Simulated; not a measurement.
The cell is COD entry 9008820, as deposited and not checked against the literature; nothing was relaxed.

A run on LaMg: DFT, PBE, all-electron LAPW, scalar-relativistic. The input:

```yaml
crystal:
  lattice:
    - [3.965, 0.0, 0.0]
    - [0.0, 3.965, 0.0]
    - [0.0, 0.0, 3.965]
  atoms:
    - { symbol: La, position: [0.5, 0.5, 0.5] }
    - { symbol: Mg, position: [0.0, 0.0, 0.0] }
kpoints:
  mp_grid: { grid: [8, 8, 8] }
scf:
  occupations: { method: fermi_dirac, width: 0.03 }
hamiltonian:
  xc: pbe
  pseudopotentials:
    kind: all_electron
    lapw: { basis_error: 0.0005, muffin_tin_radii: { La: 1.923, Mg: 1.923 } }
output:
  forces: true
  stress: true
  eigenvalues: true
```

Question: Can this result be used?

Answer: No. The program refused the input. The typed spheres overlap: twice 1.923 Å exceeds the shortest distance, 3.434 Å; smaller radii, or none typed, cure it. It says:
```
Error: `kind: all_electron` solves this crystal on LAPW (the input types lapw, or this build lists no dataset of some species for it), and no LAPW basis is found for it: the given muffin-tin radii of Mg and La, or the smallest supported ones, add up to 3.846 Å, and 3.434 Å are free between these atoms; give smaller radii, or leave one out; where each species has a listed dataset, leave lapw and dirac_shells out and run without spin–orbit coupling, or set another kind (and leave the keys of all_electron out)
```
 The same cell converged in the base run, which differs by not having this change: all sphere radii typed as 1.923 A.
